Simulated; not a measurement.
## CaPb3 under pressure: fit and missing row

CaPb3, Pm-3m, a = 4.914 Å. The structure is a COD entry; whether it is the stable form wasn't checked. The program: r2SCAN, PAW, 500 eV, Γ-centred 10×10×10 mesh on 4 atoms, Gaussian smearing 0.10 eV; no spin polarisation. Cell and atoms are relaxed at each pressure, and no other structure is tried, so the rows at high pressure may lie past a change of phase.

| V (Å³/atom) | P (GPa) |
| --- | --- |
| ? | 39.95 |
| 22.843 | 20.00 |
| 25.214 | 10.00 |
| 26.991 | 5.00 |
| 28.436 | 1.98 |
| 29.665 | 0.00 |
| 31.232 | -1.93 |

Question: Take V0 = 29.665 Å³/atom, fit the third-order Birch–Murnaghan form to the other rows, and predict the missing volume.

Answer: With the Eulerian strain f = ½[(V0/V)^(2/3) − 1] and y = P/[3f(1 + 2f)^(5/2)], the form is the line y = B0 + 1.5 B0 (B0′ − 4) f. Rows (f, y): 0.09516, 45.3; 0.05724, 44.4; 0.03250, 43.8; 0.01430, 43.0; -0.01687, 41.6. Means f = 0.03647, y = 43.620; Σ(Δf)² = 0.007228, ΣΔfΔy = 0.2356; the slope is their ratio. y = 42.43 + 32.59 f GPa, so B0 = 42.4 GPa and B0′ = 4 + 2 × (32.59)/(3 × 42.43) = 4.51. P = 39.95 GPa is met at f = 0.14763 (y = 47.24), so V = V0 (1 + 2f)^(−3/2) = 20.124 Å³/atom. The run gave 20.124 Å³/atom, the same to the digits shown. The form still works here, 91 % of the fitted range beyond its end.

Spin–orbit coupling is left out, which can shift energies with elements as heavy as these.

Run times: 7 of the runs behind this (inputs of 4 atoms) took 79 s to 1.7 min of wall time each (median 88 s), on one thread of Intel Xeon Platinum 8259CL (Skylake/Cascade Lake). Of these: r2SCAN cell relaxation, 91 s. Launch command: `dft run input.yaml --threads 1 --pin off --max-ram 2560MiB --backend cpu --events-out ev --progress --plain --runs-dir out`. The hosts were shared, so the times are rough. The program was a development build.
